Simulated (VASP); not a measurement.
Runs of VASP 6.6.1 on VRu. All rows change the cell; the cell of one of them follows. Symmetry: Pm-3m, No. 221, cubic system. The conventional cell has a = 3.095 Å, b = 3.095 Å, c = 3.095 Å, α = 90.00°, β = 90.00°, γ = 90.00°. V (site symmetry m-3m) has 8 Ru at 2.68 Å as nearest neighbours. Around Ru (site symmetry m-3m) lie 8 V at 2.68 Å. 

| cell | gap on the mesh (eV) | pressure (GPa) |
| --- | --- | --- |
| equal strain along all axes, cell held, atoms relaxed: +3.0 % | none | -18.1 |
| equal strain along all axes, cell held, atoms relaxed: -3.0 % | none | 28.4 |
| the same crystal in its conventional cell | none | (a) |
| equal strain along all axes, cell held, atoms relaxed: +1.0 % | none | -6.9 |

Alike in all rows: task single point; level PBE; potentials or basis VASP PAW PBE potentials, release 64 (V_sv, Ru_pv); no spin polarisation; k mesh 14 × 14 × 14; cutoff (eV) 520; smearing gaussian 0.1 eV.

Question: Estimate the missing entries.

Answer: (a) 0.2.

Caveats: so large a pressure means that the cell lies far from this level's equilibrium, or that cutoff or potentials fall short (some runs).

A k mesh can miss the band edges, and the runs leave out spin-orbit coupling on Ru.

A gap of «none» marks a metal or a gap under the smearing width.

Run times: 4 timed runs behind this (PBE single point; inputs of 2 atoms) took 31 to 44 s of wall time each, on one MPI rank of Intel Xeon Platinum 8488C (Sapphire Rapids). Launch command: `mpirun -np 1 vasp_std > vasp.out`. The hosts were shared, so the times are rough.
